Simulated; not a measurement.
AlGaN2 under changes of volume

One of the cells (10.917 Å³/atom); the others are scaled copies at fixed shape and fractional positions:

```xyz
4
Lattice="3.1453 0.0000 0.0000 -1.5726 2.7239 0.0000 0.0000 0.0000 5.0969" Properties=species:S:1:pos:R:3 pbc="T T T"
Ga    1.5726    0.9080    2.5340
Al    0.0000    0.0000    5.0931
N     0.0000    0.0000    3.2017
N     1.5726    0.9080    0.5699
```

The cell comes from a database or a generator and needn't be the stable form of this composition.

- Program: an electronic-structure code
- Functional: LDA
- Potentials or basis: built-in PAW
- Cutoff: 420 eV (not typed: the program's choice for these potentials)
- k mesh: 10 × 10 × 5
- Occupations: fermi-dirac, width 0.05 eV
- Spin: no spin polarisation

```csv
volume (Å³/atom),energy over the lowest point (meV/atom),pressure (GPa),gap on the mesh (eV),largest force (eV/Å)
10.262,?,?,?,?
10.480,1.46,3.3,3.19,0.176
10.698,0.00,-1.1,3.04,0.178
10.917,4.14,-5.0,2.89,0.178
11.135,13.44,-8.5,2.75,0.176
11.353,27.24,-11.7,2.60,0.174
11.572,45.19,-14.6,2.47,0.170
```

Problem. What does the run at 10.262 Å³/atom give?

Solution. Energy over the lowest point 9.19 meV/atom; pressure 8.2 GPa; gap on the mesh 3.35 eV; largest force 0.172 eV/Å.

Worked out: A Birch-Murnaghan fit of order 3 (a polynomial in V^(-2/3)) to the other rows has its minimum at 10.64 Å³/atom with B0 = V·E''(V) = 209 GPa and B' = 4.4 at fixed shape and positions, which overstates the stiffness. It gives 9.28 meV/atom at 10.262 Å³/atom, against the run's 9.19, and -dE/dV = 8.2 GPa, against 8.2. A straight line through the other rows of the gap, of slope -7.3 eV per unit of ln V (its deformation potential), extrapolates to 3.34 eV, against the run's 3.35.

Energies are extrapolated to zero smearing.

Caveats: odd divisions of the mesh miss points on the zone boundary, where band edges often lie, so the gap on the mesh can be too wide; the PAW data sets come from PBE, with cores solved anew for the run's functional, which leaves a small shift of forces and pressure.

Spin-orbit coupling on Ga is left out.

Time and hardware: 7 timed runs behind this (LDA single point; inputs of 4 atoms) needed 3.5 to 5.7 s of wall time each (median 3.6 s), on 2 threads of Arm Neoverse N1. Launch command: `dft run input.yaml --threads 2 --pin off --max-ram 5632MiB --backend cpu --events-out ev --progress --plain --runs-dir out`. The hosts were shared with other jobs. The program was a development build.
